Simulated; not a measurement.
**Cu: the effect of functional**

Cu:

```
Cu
1.0
     2.56744    0.00000    0.00000
    -1.28372    2.22347    0.00000
     0.00000    0.00000    4.16669
Cu
2
Direct
  0.66667 0.33333 0.75000
  0.33333 0.66667 0.25000
```

This isn't the form of Cu at room conditions, which is fcc.

The cell isn't the ideal one: volume scaled by 1.04.

Alike in all runs:

* Program: an electronic-structure code
* Task: single point
* Potentials or basis: all-electron LAPW, scalar-relativistic
* Basis error allowed: 0.001 eV/atom
* k mesh: 12 × 12 × 7
* Occupations: fermi-dirac, width 0.05 eV
* Spin: no spin polarisation

**Question.** One run gave: pressure -7.1 GPa. Which functional did it use?
A. LDA
B. r2SCAN
C. PBEsol

**Answer.** C.

| functional | cutoff | pressure (GPa) |
| --- | --- | --- |
| LDA | 295 eV (chosen from the basis error) | -13.0 |
| PBEsol | 294 eV (chosen from the basis error) | -7.1 |
| r2SCAN | 294 eV (chosen from the basis error) | -5.5 |

Runs at the PBE level aren't shown here.

Wall-clock times with 2 atoms in the input: PBEsol single point, 10 s; LDA single point, 10 s; r2SCAN single point, 11 s. They ran on one thread of AMD EPYC 7R43 (Zen 3). The times give a sense of scale, and aren't a controlled comparison. The hosts were shared with other jobs. The program was a development build.
